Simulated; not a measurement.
**Compressing RbVF₃: a fit and a missing row**

RbVF₃, Pm-3m, a = 4.234 Å. The structure is a COD entry; whether it is the stable form wasn't checked. The program: PBE, PAW, 420 eV, Γ-centred 8×8×8 mesh on 5 atoms, Gaussian smearing 0.02 eV; collinear spin, largest moment 2.3 μB. Symmetry fixes shape and atoms, so the cell is only scaled; pressure is positive in compression.

```tsv
V (Å³/atom)	P (GPa)
13.355	?
13.810	7.93
14.266	4.83
14.721	2.23
15.176	0.04
15.632	-1.81
16.087	-3.37
16.694	-5.07
```

Task: Take V0 = 15.176 Å³/atom, count pressures from its P0 = 0.04 GPa, fit the third-order Birch–Murnaghan form to the other rows, and predict the missing pressure.

Result: With the Eulerian strain f = ½[(V0/V)^(2/3) − 1] and y = (P − P0)/[3f(1 + 2f)^(5/2)], the form is the line y = B0 + 1.5 B0 (B0′ − 4) f. Rows (f, y): 0.03245, 69.3; 0.02104, 68.5; 0.01025, 67.7; -0.00977, 66.3; -0.01906, 65.7; -0.03079, 64.8. Means f = 0.0006867, y = 67.050; Σ(Δf)² = 0.003005, ΣΔfΔy = 0.2125; the slope is their ratio. y = 67.00 + 70.73 f GPa, so B0 = 67.0 GPa and B0′ = 4 + 2 × (70.73)/(3 × 67.00) = 4.70. At V = 13.355, f = 0.04448, y = 70.15 and P = 11.62 GPa. The run gave 11.61 GPa, so the fit is 0.01 GPa too high, a small miss on the scale of the series.

The cell holds one magnetic atom, so it can only be ferromagnetic; an antiferromagnetic order may lie lower.

Symmetry holds off the tilts and polar distortions that many cubic perovskites undergo.

Wall time of the runs with 5 atoms in the input, where recorded: PBE single point (7 runs), 9.8 to 14 s each; PBE cell relaxation, 51 s. They ran on one thread of Arm Neoverse V2. Launch command: `dft run input.yaml --threads 1 --pin off --max-ram 2560MiB --backend cpu --events-out ev --progress --plain --runs-dir out`. The times give a sense of scale, and aren't a controlled comparison. The hosts were shared with other jobs. The program was a development build.
